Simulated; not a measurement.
# SrZn2Ge2 (I4/mmm): reference runs

Reference runs on SrZn2Ge2: the cell as given and a disturbed copy.

Everything below comes from runs of the program. Logs are shortened: lines on timing, memory, paths and dates and some standing lists are left out, and cuts for length are marked.

## Step 1: The crystal as given

Symmetry: I4/mmm, No. 139, tetragonal system. Conventional cell: a = 4.390 Å, b = 4.390 Å, c = 10.525 Å, α = 90.00°, β = 90.00°, γ = 90.00°. Sr (site symmetry 4/mmm) is surrounded by 8 Ge at 3.35 Å and 8 Zn at 3.43 Å. Around Ge (site symmetry 4mm) lie 1 Ge at 2.53 Å and 4 Zn at 2.58 Å. Zn (site symmetry -4m2) has 4 Ge at 2.58 Å as nearest neighbours.

The cell comes from a database or a generator and needn't be the stable form of this composition.

## Step 2: Single point, PBE

input.yaml

```yaml
crystal:
  lattice:
    - [-2.1949245787, 2.1949245787, 5.2624946394]
    - [2.1949245787, -2.1949245787, 5.2624946394]
    - [2.1949245787, 2.1949245787, -5.2624946394]
  atoms:
    - { symbol: Sr, position: [0.0, 0.0, 0.0] }
    - { symbol: Ge, position: [0.37958527, 0.37958527, 0.0] }
    - { symbol: Ge, position: [0.62041473, 0.62041473, 0.0] }
    - { symbol: Zn, position: [0.75, 0.25, 0.5] }
    - { symbol: Zn, position: [0.25, 0.75, 0.5] }
hamiltonian:
  xc: pbe
  pseudopotentials: { kind: paw }
kpoints:
  mp_grid: { grid: [9, 9, 9] }
scf:
  occupations: { method: fermi_dirac, width: 0.05 }
output:
  forces: true
  stress: true
  eigenvalues: true
  write_density: true
  write_potential: true
  elf: true
  volumetric_format: npy
```

Potentials or basis: built-in PAW.

Command:

```
> dft run input.yaml --threads 2 --pin off --max-ram 5120MiB --backend cpu --events-out ev --progress --plain --runs-dir out
```

Log:

```text
Warning: RAYON_NUM_THREADS=2 ignored (pool sized by the plan → 2); use --threads N
Engine: dft, aarch64-unknown-linux-gnu
Pseudopotentials: kind: paw
Pseudopotential: Sr, paw, valence charge 10, recommended cutoff 420 eV (normal), Sr.paw
Pseudopotential: Ge, paw, valence charge 14, recommended cutoff 420 eV (normal), Ge.paw
Pseudopotential: Zn, paw, valence charge 12, recommended cutoff 420 eV (normal), Zn.paw
Functional definition: PBE
  parameter kappa = 0.804
  parameter beta = 0.06672455060314922
  exchange = pbe_x(kappa = kappa, mu = beta*pi^2/3)
  correlation = pbe_c(beta = beta)
Crystal: 5 atoms, lattice volume = 101.412 Å³
Basis set: ecut = 420 eV, 1993 PW (Γ), exchange–correlation on 90×90×90 points (8 copies of the dense FFT grid, shifted against one another)
Bands: 38, of which v1, the nominal top of the filled ones, is band 31 counted from 1 (30 counted from 0)
Symmetry: 16 space group operations
Space group: I4/mmm (ITA 139), of the structure as read, at distance tolerance 4.7e-5 Å
k-points: 75 of 729
Non-local potential: Sr, projectors of the file, l = 0: 3, l = 1: 2, l = 2: 2
Non-local potential: Ge, projectors of the file, l = 0: 2, l = 1: 2, l = 2: 3, l = 3: 1
Non-local potential: Zn, projectors of the file, l = 0: 2, l = 1: 2, l = 2: 3, l = 3: 1
PAW form: soft (Blöchl's): semilocal exchange-correlation on the pseudo side does not see the compensation charge
PAW one-centre angular grid: Sr, 110 points (default); XC on 64 Gauss nodes
PAW one-centre angular grid: Ge, 590 points (default); XC on 64 Gauss nodes
PAW one-centre angular grid: Zn, 590 points (default); XC on 64 Gauss nodes
Initial density: superposition of atomic densities (neutral atoms: chi_scale 0, normalization atom), corrected by the library's trained network
Initial wavefunctions: pseudopotential atomic-orbital guess
Functional: x = pbe(κ = 0.804, μ = 0.2195149727645171), c = pbe(β = 0.06672455060314922)
SCF iter   1: F=—  HF=-18774.057564 eV  |F-HF|=—  |Δ(HF+E_count)|=         —  Δρ=1.90e-3  dr2=6.25e-3  ethr=1.77e-3  ⟨swp⟩=8.0  Hψ=13674  notcnv=0  defer=18
preconditioner: auto → Kerker (q_TF=auto, 2.513 Å⁻¹)  [metal: Δε(μ)=0.008 eV  Ē_g=16.561 eV  σ=0.050 eV  W_gap=0.04  n_scr=32 (ndim 8)  ℏωp=28.6 eV  f_vac=0.000  D(μ)=1.19/eV (n_scr^D=2)]
SCF iter   2: F=—  HF=-18774.057929 eV  |F-HF|=—  |Δ(HF+E_count)|=   3.65e-4  Δρ=1.25e-3  dr2=2.48e-3  ethr=1.01e-5  ⟨swp⟩=2.6  Hψ=6157  notcnv=0  defer=37
SCF iter   3: F=—  HF=-18774.057851 eV  |F-HF|=—  |Δ(HF+E_count)|=   7.84e-5  Δρ=8.16e-4  dr2=7.95e-4  ethr=4.00e-6  ⟨swp⟩=2.0  Hψ=4979  notcnv=0  defer=37
SCF iter   4: F=—  HF=-18774.057677 eV  |F-HF|=—  |Δ(HF+E_count)|=   1.74e-4  Δρ=3.76e-4  dr2=1.26e-4  ethr=1.28e-6  ⟨swp⟩=2.0  Hψ=5013  notcnv=0  defer=37
SCF iter   5: F=—  HF=-18774.057660 eV  |F-HF|=—  |Δ(HF+E_count)|=   1.62e-5  Δρ=1.72e-4  dr2=3.15e-5  ethr=2.04e-7  ⟨swp⟩=2.0  Hψ=4981  notcnv=0  defer=37
SCF iter   6: F=—  HF=-18774.057698 eV  |F-HF|=—  |Δ(HF+E_count)|=   3.76e-5  Δρ=7.45e-5  dr2=1.06e-5  ethr=5.08e-8  ⟨swp⟩=2.0  Hψ=4891  notcnv=0  defer=37
SCF iter   7: F=—  HF=-18774.057698 eV  |F-HF|=—  |Δ(HF+E_count)|=   5.06e-7  Δρ=1.89e-5  dr2=9.56e-7  ethr=1.70e-8  ⟨swp⟩=2.0  Hψ=3140  notcnv=0  defer=37
SCF iter   8: F=-18774.057698 eV  HF=-18774.057698 eV  |F-HF|=1.32e-8  |Δ(HF+E_count)|=   4.59e-8  Δρ=4.89e-6  dr2=4.79e-8  ethr=1.61e-10  ⟨swp⟩=12.1  Hψ=23508  notcnv=0
SCF 1 converged in 8 iterations: F = -18774.057698 eV  dr2 = 4.79e-8
SCF converged after 8 iterations
Free energy (F): -18774.057698 eV
Harris-Foulkes:  -18774.057698 eV  (|F-HF|=1.32e-8)
Internal energy: -18774.048120 eV  (E = F + TS)
E sigma→0 (E₀):  -18774.052909 eV
Entropy (-TS):   -0.009579 eV (-1.916 meV/atom)
Fermi energy:    10.523719 eV
--- Per-component energies (eV) ---
  E_band       = -237.310601
  E_kinetic    = 732.230731
  E_local      = -8856.426332  (includes V_loc(G=0)·N_el)
  E_nonlocal   = 2258.965611
  E_hartree    = 3737.772354
  E_xc         = -601.516696
  E_vxc        = -398.750164  (∫ρ·V_xc dr)
  E_paw        = -10383.321402  (= ΣΔE_a)
  E_vpaw       = -1448.880302  (= ΣTr[D̂ρ^β])
  E_aug_tail   = -0.000149  (compensation charges beyond the density's cutoff)
  E_ewald      = -5661.752237
  E_smearing   = -0.009579  (= −TS)
  E_closure    = 0.000000  (closes the sum)
  Σ components = -18774.057698   (vs F -18774.057698, Δ=0.00e0)
--- Forces (eV/Å), atoms counted from 1 ---
  atom   1  Sr     0.00000000     0.00000000     0.00000000
  atom   2  Ge     0.00000000     0.00000000     0.01336035
  atom   3  Ge    -0.00000000     0.00000000    -0.01336035
  atom   4  Zn     0.00000000    -0.00000000     0.00000000
  atom   5  Zn    -0.00000000    -0.00000000    -0.00000000
  max |Σ_I F_I| component: 1.21e-17 eV/Å
--- Stress (GPa, compression-positive) ---
        1.920701       0.000000      -0.000000
        0.000000       1.920701      -0.000000
       -0.000000       0.000000       2.248999
  P = ⅓ Tr σ = 2.0301 GPa (20.301 kbar)
--- Band table (eV; the first three rows and the last of 75) ---
  k-point 0: bands = ["-25.2163", "-14.1623", "-14.0891", "-14.0891", "-14.0223", "-14.0223", "-14.0185", "-14.0121", "-14.0113", "-14.0009", "-13.9836", "-7.3348", "-7.2309", "-7.2309", "-0.8484", "1.7320", "2.6177", "2.6221", "2.7103", "2.7103", "2.9580", "2.9580", "3.0336", "3.0404", "3.2210", "4.1676", "5.1992", "8.1150", "8.1150", "10.0047", "10.0758", "10.0758", "10.5107", "11.9568", "12.6071", "14.0978", "15.1199", "15.9644"]
  k-point 1: bands = ["-25.2154", "-14.1622", "-14.0895", "-14.0892", "-14.0225", "-14.0220", "-14.0181", "-14.0122", "-14.0108", "-14.0011", "-13.9833", "-7.3317", "-7.2486", "-7.2416", "-0.6821", "1.7479", "2.6175", "2.6757", "2.7120", "2.7392", "2.9081", "2.9621", "3.0200", "3.0219", "3.1680", "4.1486", "5.2256", "7.2809", "8.1204", "9.2133", "9.2246", "11.2434", "11.6821", "12.2245", "13.2668", "14.7442", "14.9465", "15.4488"]
  k-point 2: bands = ["-25.2130", "-14.1622", "-14.0908", "-14.0894", "-14.0230", "-14.0211", "-14.0172", "-14.0124", "-14.0095", "-14.0019", "-13.9825", "-7.3240", "-7.2856", "-7.2688", "-0.2590", "1.7906", "2.5954", "2.7491", "2.8104", "2.8131", "2.8210", "2.9455", "2.9718", "2.9814", "3.0594", "4.0658", "5.1836", "6.2952", "8.1416", "8.3093", "8.4549", "12.9955", "13.0956", "13.3139", "13.3858", "13.4892", "14.0295", "14.7998"]
  k-point 74: bands = ["-25.2157", "-14.1635", "-14.0921", "-14.0920", "-14.0200", "-14.0193", "-14.0192", "-14.0100", "-14.0093", "-14.0032", "-13.9818", "-7.3592", "-7.2480", "-7.2299", "0.3127", "0.4193", "2.6294", "2.6836", "2.7102", "2.7140", "2.8785", "2.9443", "2.9751", "3.0083", "3.0297", "3.1945", "6.9781", "7.8995", "9.3373", "9.7028", "10.1131", "11.1536", "11.5232", "11.6234", "13.1365", "13.6409", "13.9130", "14.2622"]
```

It took 13 s on 2 threads of Arm Neoverse V1, shared host; peak memory 0.56 GiB.

What came out:

```yaml
Free_energy: -18774.0577 eV
Pressure: 2.0 GPa
Largest_force: 0.013 eV/Å
Band_gap_on_the_k_mesh: none (metal or under the smearing width)
```

Forces in eV/Å, atoms in the order of the input:
```
Sr   0.000  0.000  0.000
Ge   0.000  0.000  0.013
Ge   0.000  0.000 -0.013
Zn   0.000  0.000  0.000
Zn   0.000  0.000  0.000
```

Levels at points of the mesh, in eV from the Fermi level:
```tsv
k point	band 27	band 28	band 29	band 30	band 31	band 32	band 33	band 34	band 35	band 36
(0.00, 0.00, 0.00)	-5.32	-2.41	-2.41	-0.52	-0.45	-0.45	-0.01	1.43	2.08	3.57
```

## Step 3: Single point, PBE (atoms moved at random, drawn with an rms of 0.05 Å)

input.yaml

```yaml
crystal:
  lattice:
    - [-2.1949245787, 2.1949245787, 5.2624946394]
    - [2.1949245787, -2.1949245787, 5.2624946394]
    - [2.1949245787, 2.1949245787, -5.2624946394]
  atoms:
    - { symbol: Sr, position: [-0.007235, 0.005312, -0.001523] }
    - { symbol: Ge, position: [0.382814, 0.376189, 0.001443] }
    - { symbol: Ge, position: [0.618517, 0.633308, 0.008432] }
    - { symbol: Zn, position: [0.740647, 0.248233, 0.498099] }
    - { symbol: Zn, position: [0.248799, 0.742522, 0.494292] }
hamiltonian:
  xc: pbe
  pseudopotentials: { kind: paw }
kpoints:
  mp_grid: { grid: [9, 9, 9] }
scf:
  occupations: { method: fermi_dirac, width: 0.05 }
output:
  forces: true
  stress: true
  eigenvalues: true
```

Potentials or basis: built-in PAW.

Command:

```
> dft run input.yaml --threads 2 --pin off --max-ram 5120MiB --backend cpu --events-out ev --progress --plain --runs-dir out
```

Wall time 73 s (2 threads of Arm Neoverse V1, shared host); peak memory 1.2 GiB.

The run converged. Its results:

* Free energy: -18774.0412 eV
* Pressure: 2.1 GPa
* Largest force: 0.330 eV/Å
* Band gap on the k mesh: none (metal or under the smearing width)

Forces in eV/Å, atoms in the order of the input:
```
Sr  -0.033  0.097 -0.090
Ge  -0.052 -0.177  0.039
Ge  -0.124  0.041 -0.304
Zn   0.167  0.147  0.237
Zn   0.041 -0.108  0.118
```

Stress tensor (GPa, compression positive):
```
 2.24  0.00 -0.10
 0.00  2.01 -0.08
-0.10 -0.08  2.16
```

Levels at points of the mesh, in eV from the Fermi level:
```csv
k point,band 27,band 28,band 29,band 30,band 31,band 32,band 33,band 34,band 35,band 36
"(0.00, 0.00, 0.00)",-5.26,-2.44,-2.42,-0.58,-0.41,-0.36,0.03,1.40,2.10,3.60
```
